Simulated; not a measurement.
Input of a run:

File input:

```
crystal:
  lattice:
    - [0.0, 2.9805, 2.9805]
    - [2.9805, 0.0, 2.9805]
    - [2.9805, 2.9805, 0.0]
  atoms:
    - { symbol: Lu, position: [0.0, 0.0, 0.0] }
    - { symbol: Te, position: [0.5, 0.5, 0.5] }
hamiltonian:
  xc: { exchange: pbe, correlation: pbe, exx: { coeff: 0.25, omega: 0.2 } }
  pseudopotentials: { kind: paw }
kpoints:
  mp_grid: { grid: [4, 4, 4] }
scf:
  occupations: { method: fermi_dirac, width: 0.05 }
output:
  forces: true
  stress: true
  eigenvalues: true
```

Question: Estimate the pressure.

Answer: 2.6 GPa.

Question: What does it give for the band gap on the k mesh?

Answer: None (metal or under the smearing width).

Caveat: the k mesh is coarse (spacing up to 0.46 Å⁻¹), so the values aren't converged, least of all with exact exchange; the PAW data sets come from PBE, with cores solved anew for the run's functional, which leaves a small shift of forces and pressure; the thresholds are loose for stress. Spin-orbit coupling is left out, which matters for the levels of Lu, Te.

Timing: a run of the calculation behind this (2 atoms in its input) took 14 s on 2 threads of Arm Neoverse V2, with a peak memory of 0.79 GiB. Launch command: `dft run input.yaml --threads 2 --pin off --max-ram 5632MiB --backend cpu --events-out ev --progress --plain --runs-dir out`. The host was shared, and the program was a development build.
